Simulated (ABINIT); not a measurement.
Wanted: the native input for an ABINIT 10.8.3 (patched build) run.

```
Task                : single point
Functional          : PBE
Potentials or basis : JTH PAW PBE v2.0
Cutoff              : 544 eV
k mesh              : 10 × 10 × 6
Occupations         : fermi-dirac, width 0.05 eV
Spin                : no spin polarisation
Fine-grid cutoff    : 1088.46 eV
```

TiAu:

```
Au Ti
1.0
     2.98648    0.00000    0.00000
    -1.49324    2.58636    0.00000
     0.00000    0.00000    4.55402
Au Ti
1 1
Direct
  0.33333 0.66667 0.50000
  0.00000 0.00000 0.00000
```

Measurements of this composition are mostly on another form, of space group No. 51.

These files were run (other wordings do the same):

run.abi

```
# Pseudopotentials
pp_dirpath "./"
pseudos "Au.GGA_PBE-JTH.xml, Ti.GGA_PBE-JTH.xml"

# Structure
acell 5.6436215806 5.6436215805 8.6058467866
rprim
     1.0000000000     0.0000000000     0.0000000000
    -0.5000000000     0.8660254038     0.0000000000
     0.0000000000     0.0000000000     1.0000000000
ntypat 2
znucl 79 22
natom 2
typat 1 2
xred
     0.3333333333     0.6666666667     0.5000000000
     0.0000000000     0.0000000000     0.0000000000

# Plane-wave basis
ecut 20.0
pawecutdg 40.0
pawxcdev 0

# k points
kptopt 1
ngkpt 10 10 6
nshiftk 1
shiftk 0.0 0.0 0.0

# Exchange and correlation
ixc 11

# Bands and occupations
nband 16
occopt 3
tsmear 0.05 eV

# SCF cycle
nstep 100
tolvrs 1.0e-9

# Output
iomode 3
prtwf 0
prtden 0
prteig 0
prtebands 0
enunit 2
```

Potentials or basis: JTH PAW PBE v2.0.

Command:

```console
$ abinit run.abi > log 2>&1
```

Results of the run:

| Property | Result |
| --- | --- |
| Pressure | -1.0 GPa |
| Band gap on the k mesh | none (metal or under the smearing width) |
| Valence electrons inside the program's atomic spheres | Au 9.54; Ti 10.10 |

Wall time 77 s on 1 thread of Intel(R) Xeon(R) Platinum 8488C (Sapphire Rapids), with other jobs on the host, peak memory 0.13 GiB.
